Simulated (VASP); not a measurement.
# TiB (R3m) in VASP: notebook

The runs below take TiB through single point, with PBE.

All numbers are computed with VASP 6.6.1; they aren't measurements. Logs are shortened: lines on timing, memory, paths and dates and some standing lists are left out, and cuts for length are marked.

## 1. The cell of the first run

It takes space group R3m (No. 160, trigonal). The conventional cell has a = 2.971 Å, b = 2.971 Å, c = 7.278 Å, α = 90.00°, β = 90.00°, γ = 120.00°. Ti (site symmetry 3m) is surrounded by 4 B at 1.76 to 2.02 Å. B (site symmetry 3m) has 4 Ti at 1.76 to 2.02 Å as nearest neighbours.

## 2. Single point, PBE

Contents of INCAR:

```
SYSTEM = TiB
PREC     = Accurate       ! precision mode
ENCUT    = 520            ! plane-wave cutoff, eV
EDIFF    = 1E-6           ! SCF threshold, eV
ISMEAR   = 0              ! smearing method
SIGMA    = 0.15           ! smearing width, eV
LREAL    = .False.        ! projectors in reciprocal space
LASPH    = .True.         ! aspherical terms in the spheres
NELM     = 100            ! most SCF steps
ALGO     = Fast           ! electronic algorithm
ISIF     = 2              ! what is computed and relaxed
LWAVE    = .False.        ! write WAVECAR
LCHARG   = .True.         ! write CHGCAR
GGA      = PE             ! functional
LELF     = .True.         ! ELF
LVHAR    = .True.       
NBANDS   = 14             ! bands
```

Contents of KPOINTS:

```
regular mesh
0
Gamma
  20 20 20
  0 0 0
```

Contents of POSCAR:

```
TiB
1.0
    0.0000000000      2.1010000000      2.1010000000
    2.1010000000      0.0000000000      2.1010000000
    2.1010000000      2.1010000000      0.0000000000
Ti B
1 1
Direct
    0.8324393530      0.7225202157      0.7225202157
    0.0000000000      0.0000000000      0.0000000000
```

Potentials or basis: VASP PAW PBE potentials, release 64 (Ti_sv, B).

The run is started by

```console
$ cat potpaw_PBE.64/Ti_sv/POTCAR potpaw_PBE.64/B/POTCAR > POTCAR
$ mpirun -np 1 vasp_std > vasp.out
```

OUTCAR:

```text
SYSTEM = TiB
   PREC = Accurate
   ENCUT = 520
   EDIFF = 1E-6
   ISMEAR = 0
   LREAL = .False.
   LASPH = .True.
   NELM = 100
   ISIF = 2
   GGA = PE

 ion  position               nearest neighbor table
   1  0.832  0.723  0.723-   2 1.76   2 1.76   2 1.76   2 2.02
   2  0.000  0.000  0.000-   1 1.76   1 1.76   1 1.76   1 2.02

  LATTYP: Found a face centered cubic cell.
 ALAT       =     4.2020000000

  Lattice vectors:

 A1 = (   0.0000000000,   2.1010000000,   2.1010000000)
 A2 = (   2.1010000000,   0.0000000000,   2.1010000000)
 A3 = (   2.1010000000,   2.1010000000,   0.0000000000)

Analysis of symmetry for initial positions (statically):
=====================================================================
 Subroutine PRICEL returns:
 Original cell was already a primitive cell.

 Routine SETGRP: Setting up the symmetry group for a
 face centered cubic supercell.

 Subroutine GETGRP returns: Found  6 space group operations
 (whereof  6 operations were pure point group operations)
 out of a pool of 48 trial point group operations.

The static configuration has the point symmetry C_3v.

Analysis of symmetry for dynamics (positions and initial velocities):
=====================================================================
 Subroutine PRICEL returns:
 Original cell was already a primitive cell.

 Routine SETGRP: Setting up the symmetry group for a
 face centered cubic supercell.

 Subroutine GETGRP returns: Found  6 space group operations
 (whereof  6 operations were pure point group operations)
 out of a pool of 48 trial point group operations.

The dynamic configuration has the point symmetry C_3v.

 Subroutine INISYM returns: Found  6 space group operations
 (whereof  6 operations are pure point group operations),
 and found     1 'primitive' translations

----------------------------------------------------------------------------------------

                                     Primitive cell

  volume of cell :      18.5485

  direct lattice vectors                    reciprocal lattice vectors
     0.000000000  2.101000000  2.101000000    -0.237981913  0.237981913  0.237981913
     2.101000000  0.000000000  2.101000000     0.237981913 -0.237981913  0.237981913
     2.101000000  2.101000000  0.000000000     0.237981913  0.237981913 -0.237981913

  length of vectors
     2.971262695  2.971262695  2.971262695     0.412196765  0.412196765  0.412196765

  position of ions in fractional coordinates (direct lattice)
     0.832439353  0.722520216  0.722520216
     0.000000000  0.000000000  0.000000000

  ion indices of the primitive-cell ions
   primitive index   ion index
                 1           1
                 2           2

----------------------------------------------------------------------------------------

 KPOINTS: regular mesh

Automatic generation of k-mesh.
 Grid dimensions read from file:
 generate k-points for:   20   20   20

 Generating k-lattice:

  Cartesian coordinates                     Fractional coordinates (reciprocal lattice)
    -0.011899096  0.011899096  0.011899096     0.050000000  0.000000000  0.000000000
     0.011899096 -0.011899096  0.011899096     0.000000000  0.050000000  0.000000000
     0.011899096  0.011899096 -0.011899096     0.000000000  0.000000000  0.050000000

  Length of vectors
     0.020609838  0.020609838  0.020609838

  Shift w.r.t. Gamma in fractional coordinates (k-lattice)
     0.000000000  0.000000000  0.000000000

 Subroutine IBZKPT returns following result:
 ===========================================

 Found    781 irreducible k-points:

 Following reciprocal coordinates:
            Coordinates               Weight
  0.000000  0.000000  0.000000      1.000000
  0.050000  0.000000  0.000000      2.000000
  0.000000  0.050000  0.000000      6.000000
  0.100000  0.000000  0.000000      2.000000
  0.000000  0.100000  0.000000      6.000000
  0.150000  0.000000  0.000000      2.000000
[... 16 lines left out ...]
  0.100000  0.050000  0.000000      6.000000
  0.000000  0.100000  0.050000     12.000000
 [... further k-points ...]
   k-points           NKPTS =    781   k-points in BZ     NKDIM =    781   number of bands    NBANDS=     14
   number of dos      NEDOS =    301   number of ions     NIONS =      2
   total plane-waves  NPLWV =  13824
   dimension x,y,z NGX =    24 NGY =   24 NGZ =   24
   dimension x,y,z NGXF=    48 NGYF=   48 NGZF=   48
   ions per type =               1   1
   NGX,Y,Z   is equivalent  to a cutoff of  13.43, 13.43, 13.43 a.u.
   NGXF,Y,Z  is equivalent  to a cutoff of  26.86, 26.86, 26.86 a.u.
 SYSTEM =  TiB
   PREC   = accura    normal or accurate (medium, high low for compatibility)
   ISTART =      0    job   : 0-new  1-cont  2-samecut
   ICHARG =      2    charge: 1-file 2-atom 10-const
   ISPIN  =      1    spin polarized calculation?
   LNONCOLLINEAR =      F non collinear calculations
   LSORBIT =      F    spin-orbit coupling
   LASPH  =      T    aspherical Exc in radial PAW
   ENCUT  =  520.0 eV  38.22 Ry    6.18 a.u.   5.52  5.52  5.52*2*pi/ulx,y,z
   NELM   =    100;   NELMIN=  2; NELMDL= -5     # of ELM steps
   EDIFF  = 0.1E-05   stopping-criterion for ELM
   LREAL  =      F    real-space projection
   EDIFFG = 0.1E-04   stopping-criterion for IOM
   NSW    =      0    number of steps for IOM
   IBRION =     -1    ionic relax: 0-MD 1-quasi-New 2-CG
   NFREE  =      0    steps in history (QN), initial steepest desc. (CG)
   ISIF   =      2    stress and relaxation
   ISYM   =      2    0-nonsym 1-usesym 2-fastsym
   POTIM  = 0.5000    time-step for ionic-motion
   TEBEG  =    0.0;   TEEND  =   0.0 temperature during run
   PSTRESS=    0.0 pullay stress
   NELECT =      15.0000    total number of electrons
   NUPDOWN=      -1.0000    fix difference up-down
   EMIN   =  10.00;   EMAX   =-10.00  energy-range for DOS
   EFERMI =   0.00;   METHOD = LEGACY
   ISMEAR =     0;   SIGMA  =   0.15  broadening in eV -4-tet -1-fermi 0-gaus
   EFERMI_NEDOS =   21; number of points for ismear=-14 and -15
   IALGO  =     68    algorithm
   IMIX   =      4    mixing-type and parameters
     AMIX     =   0.40;   BMIX     =  1.00
     AMIX_MAG =   1.60;   BMIX_MAG =  1.00
  volume/ion in A,a.u.               =       9.27        62.59
  Fermi-wavevector in a.u.,A,eV,Ry     =   1.525232  2.882270 31.651671  2.326332
  Thomas-Fermi vector in A             =   2.633430
   LORBIT       =      0    0 simple, 1 ext, 2 COOP (PROOUT), +10 PAW based schemes
   GGA     = PE    functional components
   LHFCALC =     F    Hartree Fock is set to
   AEXX    =    0.0000 exact exchange contribution
   IVDW    =     0    specifies the selected vdW correction
   LEPSILON=     F    determine dielectric tensor
   LRPA    =     F    only Hartree local field effects (RPA)
 non-spin polarized calculation
 RMM-DIIS sequential band-by-band and
 Gauss-broadening in eV      SIGMA  =   0.15
  energy-cutoff  :      520.00
  volume of cell :       18.55
 maximum number of plane-waves:       531
 NGX is ok and might be reduce to    24
   NGX = 11   NGY = 11   NGZ = 11

 number of electron      15.0000001 magnetization

 Free energy of the ion-electron system (eV)
  ---------------------------------------------------
  ext. energy  EPLUGINS =         0.00000000
  ---------------------------------------------------
  free energy    TOTEN  =        -9.73107241 eV

  energy without entropy =       -9.72099665  energy(sigma->0) =       -9.72603453

 E-fermi :   9.3563     XC(G=0): -12.7599

 val. band max:        9.3486728445   @ k =   0.1500  -0.3500   0.4500
 cond. band min:       9.3615449237   @ k =   0.2000   0.0500  -0.4000
 fundamental gap:      0.0128720792
 Fermi energy:         9.3562614251

 k-point     1 :       0.0000    0.0000    0.0000
  band No.  band energies     occupation
      1     -45.5828      2.00000
      2     -21.7650      2.00000
      3     -21.7650      2.00000
      4     -21.5574      2.00000
      5       0.2807      2.00000
      6       7.1460      2.00000
      7       7.1460      2.00000
      8       8.0286      2.00000
      9      12.5654      0.00000
     10      12.5655      0.00000
     11      18.8747      0.00000
     12      22.5905      0.00000
     13      23.3395      0.00000
     14      23.3395      0.00000

 k-point     2 :       0.0500    0.0000    0.0000
  band No.  band energies     occupation
      1     -45.5800      2.00000
      2     -21.7675      2.00000
      3     -21.7675      2.00000
      4     -21.5765      2.00000
      5       0.3472      2.00000
      6       7.1635      2.00000
      7       7.1635      2.00000
      8       7.9745      2.00000
      9      12.5511      0.00000
     10      12.5511      0.00000
     11      18.9300      0.00000
     12      22.5521      0.00000
     13      23.3472      0.00000
     14      23.3472      0.00000

 k-point     3 :       0.0000    0.0500    0.0000
  band No.  band energies     occupation
      1     -45.5800      2.00000
      2     -21.7833      2.00000
      3     -21.7683      2.00000
      4     -21.5616      2.00000
      5       0.3536      2.00000
      6       7.1236      2.00000
      7       7.1953      2.00000
      8       8.0469      2.00000
      9      12.5254      0.00000
     10      12.5269      0.00000
     11      18.9235      0.00000
     12      22.6548      0.00000
     13      23.2030      0.00000
     14      23.3007      0.00000
[... 324 lines left out ...]
 k-point    23 :       0.1000    0.0500    0.0000
  band No.  band energies     occupation
      1     -45.5728      2.00000
      2     -21.7844      2.00000
      3     -21.7817      2.00000
      4     -21.6097      2.00000
      5       0.5280      2.00000
      6       7.1503      2.00000
      7       7.2405      2.00000
      8       7.9284      2.00000
      9      12.3481      0.00000
     10      12.6393      0.00000
     11      19.0496      0.00000
     12      22.5746      0.00000
     13      23.1658      0.00000
     14      23.3257      0.00000

 k-point    24 :       0.0000    0.1000    0.0500
  band No.  band energies     occupation
      1     -45.5728      2.00000
      2     -21.8187      2.00000
      3     -21.7793      2.00000
      4     -21.5809      2.00000
      5       0.5406      2.00000
      6       7.0806      2.00000
      7       7.3035      2.00000
      8       8.0606      2.00000
      9      12.2990      0.00000
     10      12.5940      0.00000
     11      19.0361      0.00000
     12      22.7084      0.00000
     13      22.9720      0.00000
     14      23.2081      0.00000

 [... further k-points ...]

------------------------ aborting loop because EDIFF is reached ----------------------------------------

  FORCE on cell =-STRESS in cart. coord.  units (eV):
  Direction    XX          YY          ZZ          XY          YZ          ZX
  --------------------------------------------------------------------------------------
  -------------------------------------------------------------------------------------
  Total       13.9831689     13.9831689     13.9831689      3.3507182     -3.3507182      3.3507182
  in kB     1207.8361779   1207.8361779   1207.8361779    289.4278624   -289.4278624    289.4278624
  external PRESSURE =    1207.8361779 kB  Pullay stress =       0.0000000 kB

 VOLUME and BASIS-vectors are now :
 -----------------------------------------------------------------------------
  energy-cutoff  :      520.00
  volume of cell :       18.55
      direct lattice vectors                 reciprocal lattice vectors
     0.000000000  2.101000000  2.101000000    -0.237981913  0.237981913  0.237981913
     2.101000000  0.000000000  2.101000000     0.237981913 -0.237981913  0.237981913
     2.101000000  2.101000000  0.000000000     0.237981913  0.237981913 -0.237981913

 POSITION                                       TOTAL-FORCE (eV/Angst)
 -----------------------------------------------------------------------------------
      3.03603      3.26697      3.26697         1.375937     -1.375937     -1.375937
      0.00000      0.00000      0.00000        -1.375937      1.375937      1.375937
 -----------------------------------------------------------------------------------
    total drift:                               -0.000747      0.000748      0.000748

  FREE ENERGIE OF THE ION-ELECTRON SYSTEM (eV)
  ---------------------------------------------------
  free  energy   TOTEN  =        -9.7310724132 eV

  energy  without entropy=       -9.7209966463  energy(sigma->0) =       -9.72603453
```

Run time: 3.4 min. Hardware: 1 thread of Intel Xeon Platinum 8559C (Emerald Rapids), shared host; peak memory 0.32 GiB.

What came out:

```yaml
Free_energy: -9.7311 eV
Pressure: 120.8 GPa
Largest_force: 2.383 eV/Å
Band_gap_on_the_k_mesh: none (metal or under the smearing width)
```

Forces on the atoms (eV/Å):
```
Ti   1.376 -1.376 -1.376
B   -1.376  1.376  1.376
```

Stress tensor (GPa, compression positive):
```
120.78  28.94  28.94
 28.94 120.78 -28.94
 28.94 -28.94 120.78
```

Levels at points of the mesh, in eV from the Fermi level:
```
           k point  band 5  band 6  band 7  band 8  band 9  band 10  band 11  band 12
(0.00, 0.00, 0.00)   -9.08   -2.21   -2.21   -1.33    3.21     3.21     9.52    13.23
(0.50, 0.00, 0.00)   -5.89   -2.87   -1.98   -1.98    4.21     4.21     7.05    11.79
(0.00, 0.50, 0.00)   -5.59   -2.44   -1.44   -0.52    3.61     4.21     5.68     9.06
(0.50, 0.50, 0.00)   -4.96   -4.17    0.71    1.64    2.41     4.65     5.70     6.41
```

Caveat: the pressure on the cell as given is tens of GPa; forces of over 1 eV/Å show positions far from the minimum, so gaps and moduli don't describe the material at rest.

## 3. Single point, PBE

Contents of INCAR:

```
PREC     = Accurate       # precision mode
ENCUT    = 520            # plane-wave cutoff, eV
EDIFF    = 1E-6           # SCF threshold, eV
ISMEAR   = 0              # smearing method
SIGMA    = 0.15           # smearing width, eV
LREAL    = F              # projectors in reciprocal space
LASPH    = T              # aspherical terms in the spheres
NELM     = 100            # most SCF steps
ALGO     = Fast           # electronic algorithm
ISIF     = 2              # what is computed and relaxed
LWAVE    = F              # write WAVECAR
LCHARG   = F              # write CHGCAR
GGA      = PE             # functional
NBANDS   = 14             # bands
```

Contents of KPOINTS:

```
regular mesh
0
Gamma
  20 20 20
```

Changes to POSCAR since step 2:

```diff
@@ -8,3 +8,3 @@
 Direct
-    0.8324393530      0.7225202157      0.7225202157
+    0.6675606470      0.7774797843      0.7774797843
     0.0000000000      0.0000000000      0.0000000000
```

Potentials or basis: VASP PAW PBE potentials, release 64 (Ti_sv, B).

The run is started by

```console
$ cat potpaw_PBE.64/Ti_sv/POTCAR potpaw_PBE.64/B/POTCAR > POTCAR
$ mpirun -np 1 vasp_std > vasp.out
```

Run time: 3.6 min. Hardware: 1 thread of Intel Xeon Platinum 8559C (Emerald Rapids), shared host; peak memory 0.32 GiB.

Results (log left out):

```
Free energy            : -9.4693 eV
Pressure               : 122.0 GPa
Largest force          : 6.313 eV/Å
Band gap on the k mesh : none (metal or under the smearing width)
```

Forces on the atoms (eV/Å):
```
Ti  -3.645  3.645  3.645
B    3.645 -3.645 -3.645
```

Stress tensor (GPa, compression positive):
```
122.04 -34.90 -34.90
-34.90 122.04  34.90
-34.90  34.90 122.04
```

Levels at points of the mesh, in eV from the Fermi level:
| k point | band 6 | band 7 | band 8 | band 9 | band 10 | band 11 |
| --- | --- | --- | --- | --- | --- | --- |
| (0.00, 0.00, 0.00) | -2.13 | -1.85 | -1.85 | 3.21 | 3.21 | 11.23 |
| (0.50, 0.00, 0.00) | -1.96 | -0.58 | -0.58 | 4.13 | 4.13 | 4.20 |
| (0.00, 0.50, 0.00) | -2.71 | -1.97 | -0.95 | 3.62 | 4.47 | 6.48 |
| (0.50, 0.50, 0.00) | -4.06 | 0.86 | 1.60 | 2.30 | 4.55 | 5.56 |

Caveat: the pressure on the cell as given is tens of GPa; forces of over 1 eV/Å show positions far from the minimum, so gaps and moduli don't describe the material at rest.
